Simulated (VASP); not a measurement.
## LaAg under changes of volume

One of the cells (27.110 Å³/atom); the others are scaled copies at fixed shape and fractional positions:

```
La Ag
1.0
     3.78490    0.00000    0.00000
     0.00000    3.78490    0.00000
     0.00000    0.00000    3.78490
La Ag
1 1
Direct
  0.50000 0.50000 0.50000
  0.00000 0.00000 0.00000
```

```yaml
Program: VASP 6.6.1
Functional: PBE
Potentials_or_basis: VASP PAW PBE potentials, release 64 (La, Ag)
Cutoff: 520 eV
k_mesh: 7 × 7 × 7
Occupations: fermi-dirac, width 0.05 eV
Spin: no spin polarisation
```

```tsv
volume (Å³/atom)	energy over the lowest point (meV/atom)	pressure (GPa)
24.984	?	?
25.516	43.14	5.9
26.047	26.10	4.4
27.110	5.48	1.9
27.642	1.04	0.8
28.173	0.00	-0.2
```

Question: What does the run at 24.984 Å³/atom give?

Answer: Energy over the lowest point 65.35 meV/atom; pressure 7.5 GPa.

Worked out: A Birch-Murnaghan fit of order 3 (a polynomial in V^(-2/3)) to the other rows has its minimum at 28.08 Å³/atom with B0 = V·E''(V) = 50 GPa and B' = 4.5. It gives 65.39 meV/atom at 24.984 Å³/atom, against the run's 65.35, and -dE/dV = 7.5 GPa, against 7.5.

Energies are extrapolated to zero smearing.

Run times: 6 timed runs behind this (PBE equation of state; inputs of 2 atoms) needed 21 to 31 s of wall time each (median 26 s), on one MPI rank of Intel Xeon Platinum 8488C (Sapphire Rapids). Launch command: `mpirun -np 1 vasp_std > vasp.out`. The hosts were shared with other jobs.
